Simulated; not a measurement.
## AlPt: the effect of functional

AlPt:

```
CELL_PARAMETERS angstrom
3.09155 0.00000 0.00000
0.00000 3.09155 0.00000
0.00000 0.00000 3.09155
ATOMIC_POSITIONS crystal
Pt 0.50000 0.50000 0.50000
Al 0.00000 0.00000 0.00000
```

Measurements of this composition are mostly on another form, of space group No. 198.

Alike in all runs:

```yaml
Program: an electronic-structure code
Task: band structure
Potentials_or_basis: all-electron LAPW, scalar-relativistic
Basis_error_allowed: 0.001 eV/atom
k_mesh: 9 × 9 × 9
Occupations: fermi-dirac, width 0.05 eV
Spin: no spin polarisation
```

```tsv
functional	cutoff	pressure (GPa)
PBEsol	229 eV (chosen from the basis error)	?
LDA	230 eV (chosen from the basis error)	-9.8
r2SCAN	229 eV (chosen from the basis error)	-4.6
```

Q: What does the run with functional PBEsol give?

A: Pressure -5.7 GPa.

Cost: 3 timed runs behind this (inputs of 2 atoms) took 9.2 to 11 s of wall time each, on one thread of Intel Xeon Platinum 8488C (Sapphire Rapids). The hosts were shared with other jobs. The program was a development build.
